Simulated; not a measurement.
The system is ZrPRu.

```xyz
9
Lattice="6.4544 0.0000 0.0000 -3.2272 5.5897 0.0000 0.0000 0.0000 3.8010" Properties=species:S:1:pos:R:3 pbc="T T T"
Ru   -0.7887    1.3661    1.9005
Ru    1.5774    0.0000    1.9005
Ru    2.4385    4.2236    1.9005
Zr   -1.8849    3.2648    0.0000
Zr    3.7698    0.0000    0.0000
Zr    1.3423    2.3249    0.0000
P     0.0000    0.0000    0.0000
P     0.0000    3.7264    1.9005
P     3.2272    1.8632    1.9005
```

The cell is a database's computed one.

Base run:

* Program: an electronic-structure code
* Functional: r2SCAN
* Potentials or basis: built-in PAW
* Cutoff: 500 eV (not typed: the program's choice for these potentials)
* k mesh: 5 × 5 × 7
* Occupations: fermi-dirac, width 0.05 eV
* Spin: no spin polarisation

Its results: band gap on the k mesh none (metal or under the smearing width); pressure -0.2 GPa; largest force 0.047 eV/Å.

Task: The run is repeated on the same cell with these changes: functional from r2SCAN to LDA; cutoff from 500 eV (not typed: the program's choice for these potentials) to 420 eV (not typed: the program's choice for these potentials). What comes out?

Result: Band gap on the k mesh none (metal or under the smearing width); pressure -8.6 GPa; largest force 0.100 eV/Å.

Caveats: the PAW data sets come from PBE, with cores solved anew for the run's functional, which leaves a small shift of forces and pressure.

Wall-clock times with 9 atoms in the input: LDA band structure, 40 s; r2SCAN band structure, 80 s. They ran on 4 threads of Intel Xeon at 2.5 GHz (Skylake/Cascade Lake). The times give a sense of scale, and aren't a controlled comparison. The hosts were shared, so the times are rough. The program was a development build.
